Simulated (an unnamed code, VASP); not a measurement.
## Two plane-wave programs on Zr3O

The input INCAR:

```
PREC     = Accurate       # precision mode
ENCUT    = 520            # plane-wave cutoff, eV
EDIFF    = 1E-8           # SCF threshold, eV
ISMEAR   = -1             # smearing method
SIGMA    = 0.03           # smearing width, eV
LREAL    = False          # projectors in reciprocal space
LASPH    = True           # aspherical terms in the spheres
NELM     = 100            # most SCF steps
ALGO     = Normal         # electronic algorithm
ISIF     = 2              # what is computed and relaxed
LWAVE    = False          # write WAVECAR
LCHARG   = False          # write CHGCAR
GGA      = PE             # functional
LEFG     = True         
NBANDS   = 52             # bands
```

The input KPOINTS:

```
regular mesh
0
Gamma
  4 4 4
```

POSCAR

```
Zr3O
1.0
    5.6172009101      0.0000000000      0.0000000000
   -2.8086004551      4.8646386863      0.0000000000
    0.0000000000      0.0000000000      5.1850000000
Zr O
6 2
Direct
    0.3333000000      0.0000000000      0.0000000000
    0.3333000000      0.3333000000      0.5000000000
    0.0000000000      0.3333000000      0.0000000000
    0.6667000000      0.0000000000      0.5000000000
    0.6667000000      0.6667000000      0.0000000000
    0.0000000000      0.6667000000      0.5000000000
    0.3333333333      0.6666666667      0.2500000000
    0.6666666667      0.3333333333      0.7500000000
```

Input for the unnamed code:

```yaml
crystal:
  lattice:
    - [5.6172009101, 0.0, 0.0]
    - [-2.8086004551, 4.8646386863, 0.0]
    - [0.0, 0.0, 5.185]
  atoms:
    - { symbol: Zr, position: [0.3333, 0.0, 0.0] }
    - { symbol: Zr, position: [0.3333, 0.3333, 0.5] }
    - { symbol: Zr, position: [0.0, 0.3333, 0.0] }
    - { symbol: Zr, position: [0.6667, 0.0, 0.5] }
    - { symbol: Zr, position: [0.6667, 0.6667, 0.0] }
    - { symbol: Zr, position: [0.0, 0.6667, 0.5] }
    - { symbol: O, position: [0.3333333333, 0.6666666667, 0.25] }
    - { symbol: O, position: [0.6666666667, 0.3333333333, 0.75] }
kpoints:
  mp_grid: { grid: [4, 4, 4] }
  band_path:
    path:
      - [0.0, 0.0, 0.0]
      - [0.5, 0.0, 0.0]
      - [0.3333333333, 0.3333333333, 0.0]
      - [0.0, 0.0, 0.0]
      - [0.0, 0.0, 0.5]
      - [0.5, 0.0, 0.5]
      - [0.3333333333, 0.3333333333, 0.5]
      - [0.0, 0.0, 0.5]
      - [0.5, 0.0, 0.5]
    npoints: 8
scf:
  occupations: { method: fermi_dirac, width: 0.03 }
hamiltonian:
  xc: pbe
  pseudopotentials: { kind: paw }
output:
  forces: true
  stress: true
  eigenvalues: true
  efg: { contact_densities: true }
  populations: true
  bader: true
  dos: { projected: true, de: 0.2, e_range: [-14, 8] }
```

Alike in both runs: task electric field gradients; functional PBE; k mesh 4 × 4 × 4; occupations fermi-dirac, width 0.03 eV; no spin polarisation.

```csv
,VASP,unnamed code
version,VASP 6.6.1,unnamed code
potentials or method,"VASP PAW PBE potentials, release 64 (Zr_sv, O)","PAW with the unnamed code's default frozen-core files, scalar-relativistic"
plane-wave cutoff (eV),520,420
valence electrons in the cell,84,84
```

```tsv
	VASP	unnamed code	unnamed code less VASP
pressure (GPa)	2.0	1.9	-0.13
largest component of the traceless stress (GPa)	0.57	0.56	-0.002
rms of the force components (eV/Å)	0.243	0.249	+0.0060
Vzz of the field gradient on the site that differs most (V/Å²)	28.1	28.9	+0.79
```

Atom by atom the forces differ by 0.006 eV/Å (rms over components). The unnamed code warned: «gradients_without_spin_orbit».

Caveats: the cell's inner coordinates are idealised or old, which leaves forces on the atoms.
